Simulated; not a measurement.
A plane-wave DFT run (scalar-relativistic PAW potentials unless the input names others): input and command.

```yaml
crystal:
  lattice:
    - [0.0, -2.9887688397, -2.9887688397]
    - [0.0, 2.9887688397, -2.9887688397]
    - [5.9775376794, 0.0, 0.0]
  atoms:
    - { symbol: Sn, position: [0.4498121106, 0.4498121106, 0.5] }
    - { symbol: Sn, position: [0.0501878894, 0.0501878894, 0.0] }
    - { symbol: Se, position: [0.5196877718, 0.5196877718, 0.0] }
    - { symbol: Se, position: [-0.0196877718, -0.0196877718, 0.5] }
basis:
  ecutwfc: 420
kpoints:
  mp_grid: { grid: [8, 8, 6] }
hamiltonian:
  xc: pbe
  dispersion: d3bj
  hubbard: { sites: [{ species: Se, l: p, u_eff: 20.0 }] }
scf:
  occupations: { method: gaussian, width: 0.05 }
  max_iter: 80
output:
  forces: true
  eigenvalues: true
  stress: true
```

```bash
dft run input.yaml --threads 2 --pin off --max-ram 5120MiB --backend cpu --events-out ev --progress --plain --runs-dir out
```

Abridged log:
```
Sn: projections on atomic orbitals take those of the free atom [Kr] 4d10 5s2 5p2, of charge +0.00 (hamiltonian.pseudopotentials.projection_atoms); the dataset's partial waves leave at most 5.0e-6 of an orbital's norm unspanned inside its sphere
Se: projections on atomic orbitals take those of the free atom [Ar] 3d10 4s2 4p4, of charge +0.00 (hamiltonian.pseudopotentials.projection_atoms); the dataset's partial waves leave at most 2.3e-6 of an orbital's norm unspanned inside its sphere
Pseudopotentials: kind: paw
Pseudopotential: Sn, paw, valence charge 14, recommended cutoff 420 eV (normal)
Pseudopotential: Se, paw, valence charge 16, recommended cutoff 420 eV (normal)
Functional definition: PBE
Crystal: 4 atoms, lattice volume = 106.792 Å³
Basis set: ecut = 420 eV, 2071 PW (Γ), exchange–correlation on 60×60×80 points (8 copies of the dense FFT grid, shifted against one another)
Bands: 36, of which v1, the nominal top of the filled ones, is band 30 counted from 1 (29 counted from 0)
Symmetry: 8 space group operations
Space group: Cmcm (ITA 63), of the structure as read, at distance tolerance 4.7e-5 Å
k-points: 84 of 384
Initial density: superposition of atomic densities (chi_scale 0.1, normalization cell, long waves of neutral atoms under a Hubbard term (reshape's long-wave potential 0.00 eV rms, cloud 2.59 Å wide))
Initial wavefunctions: pseudopotential atomic-orbital guess
Functional: x = pbe(κ = 0.804, μ = 0.21951497), c = pbe(β = 0.06672455)
SCF iter   1: F=—  HF=-22968.283808 eV  |F-HF|=—  |Δ(HF+E_count)|=         —  Δρ=3.86e-2  dr2=2.01e0  ethr=3.10e-3  ⟨swp⟩=7.6  Hψ=12385  notcnv=0
SCF iter   2: F=—  HF=-22971.004825 eV  |F-HF|=—  |Δ(HF+E_count)|=    2.72e0  Δρ=2.85e-2  dr2=1.39e0  ethr=3.10e-3  ⟨swp⟩=2.0  Hψ=4063  notcnv=0  defer=137
SCF iter   3: F=—  HF=-22972.326354 eV  |F-HF|=—  |Δ(HF+E_count)|=    1.32e0  Δρ=7.79e-3  dr2=2.56e-2  ethr=2.32e-3  ⟨swp⟩=3.8  Hψ=5017  notcnv=0  defer=133
SCF iter   4: F=—  HF=-22972.417086 eV  |F-HF|=—  |Δ(HF+E_count)|=   9.07e-2  Δρ=3.01e-3  dr2=6.74e-3  ethr=4.26e-5  ⟨swp⟩=2.1  Hψ=5761  notcnv=0  defer=134
SCF iter   5: F=—  HF=-22972.423435 eV  |F-HF|=—  |Δ(HF+E_count)|=   6.35e-3  Δρ=6.59e-4  dr2=5.57e-4  ethr=1.12e-5  ⟨swp⟩=2.0  Hψ=4224  notcnv=0  defer=133
SCF iter   6: F=—  HF=-22972.424076 eV  |F-HF|=—  |Δ(HF+E_count)|=   6.41e-4  Δρ=1.07e-4  dr2=1.25e-5  ethr=9.29e-7  ⟨swp⟩=3.0  Hψ=5411  notcnv=0  defer=133
SCF iter   7: F=—  HF=-22972.424098 eV  |F-HF|=—  |Δ(HF+E_count)|=   2.14e-5  Δρ=5.26e-5  dr2=4.86e-6  ethr=2.09e-8  ⟨swp⟩=2.0  Hψ=5413  notcnv=0  defer=133
SCF iter   8: F=—  HF=-22972.424103 eV  |F-HF|=—  |Δ(HF+E_count)|=   4.99e-6  Δρ=1.12e-5  dr2=2.11e-7  ethr=8.10e-9  ⟨swp⟩=2.0  Hψ=5411  notcnv=0  defer=133
SCF iter   9: F=-22972.424103 eV  HF=-22972.424103 eV  |F-HF|=4.72e-9  |Δ(HF+E_count)|=   3.51e-7  Δρ=5.27e-6  dr2=3.66e-8  ethr=1.67e-10  ⟨swp⟩=11.5  Hψ=15240  notcnv=0
SCF 1 converged in 9 iterations: F = -22972.424103 eV  dr2 = 3.66e-8
SCF converged after 9 iterations
Free energy (F): -22972.424103 eV
Harris-Foulkes:  -22972.424103 eV  (|F-HF|=4.72e-9)
Internal energy: -22972.424103 eV  (E = F + TS)
E sigma→0 (E₀):  -22972.424103 eV
Fermi energy:    8.112216 eV
  E_disp       = -1.443909  (pairwise vdW)
--- Forces (eV/Å), atoms counted from 1 ---
  atom   1  Sn     0.00000000     0.00000000    -1.09099897
  atom   2  Sn     0.00000000     0.00000000     1.09099897
  atom   3  Se     0.00000000     0.00000000    -0.40317590
  atom   4  Se     0.00000000     0.00000000     0.40317590
--- Stress (GPa, compression-positive) ---
       11.507978       0.000000       0.000000
        0.000000      10.103470       0.000000
        0.000000       0.000000      12.423176
  P = ⅓ Tr σ = 11.3449 GPa (113.449 kbar)
Occupation matrices written to <dir>
```

What should be changed?

The fault is an enormous or negative U (hamiltonian.hubbard: not typed → {"sites": [{"species": "Se", "l": "p", "u_eff": 20.0}]}, the first being the value of the sound run). Setting it back cures it. The run converged all the same, with an energy at zero smearing 4.3 eV/atom above the reference's (the Hamiltonian itself differs), pressure 11.34 GPa, largest force 1.091 eV/Å, gap on the mesh 2.81 eV, so convergence alone doesn't show that an input is right. A reference run from the same start on usual settings converged with pressure 0.48 GPa, largest force 0.392 eV/Å, gap on the mesh 0.12 eV.

The run took 22 s on 2 threads of AMD EPYC (Zen 3) (shared host), peak memory 0.74 GiB.